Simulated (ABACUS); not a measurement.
## RuN under changes of volume

One of the cells (11.886 Å³/atom); the others are scaled copies at fixed shape and fractional positions:

```xyz
2
Lattice="0.0000 2.2821 2.2821 2.2821 0.0000 2.2821 2.2821 2.2821 0.0000" Properties=species:S:1:pos:R:3 pbc="T T T"
Ru    0.0000    0.0000    0.0000
N     1.1411    1.1411    1.1411
```

The cell comes from a database or a generator and needn't be the stable form of this composition.

* Program: ABACUS 3.10.1
* Functional: PBE
* Potentials or basis: PseudoDojo NC SR 0.4.1 PBE standard
* Cutoff: 1143 eV
* Density cutoff: 4572 eV
* Basis: plane waves
* k mesh: 10 × 10 × 10
* Occupations: fermi-dirac, width 0.05 eV
* Spin: no spin polarisation

```csv
volume (Å³/atom),energy over the lowest point (meV/atom),pressure (GPa)
11.173,28.11,15.7
11.410,9.70,9.1
11.648,0.66,3.1
11.886,0.00,-2.2
12.123,?,?
12.361,20.30,-11.2
12.599,39.75,-15.0
```

Q: What does the run at 12.123 Å³/atom give?

A: Energy over the lowest point 6.82 meV/atom; pressure -6.9 GPa.

Worked out: A Birch-Murnaghan fit of order 3 (a polynomial in V^(-2/3)) to the other rows has its minimum at 11.79 Å³/atom with B0 = V·E''(V) = 262 GPa and B' = 4.7. It gives 6.81 meV/atom at 12.123 Å³/atom, against the run's 6.82, and -dE/dV = -6.9 GPa, against -6.9.

Energies are extrapolated to zero smearing.

Time and hardware: 7 timed runs behind this (PBE equation of state; inputs of 2 atoms) took 5.4 to 8 s of wall time each (median 6.1 s), on 4 MPI ranks of Intel Xeon Platinum 8581C (Emerald Rapids). Launch command: `OMP_NUM_THREADS=1 mpirun -np 4 abacus > log`. The hosts were shared with other jobs.
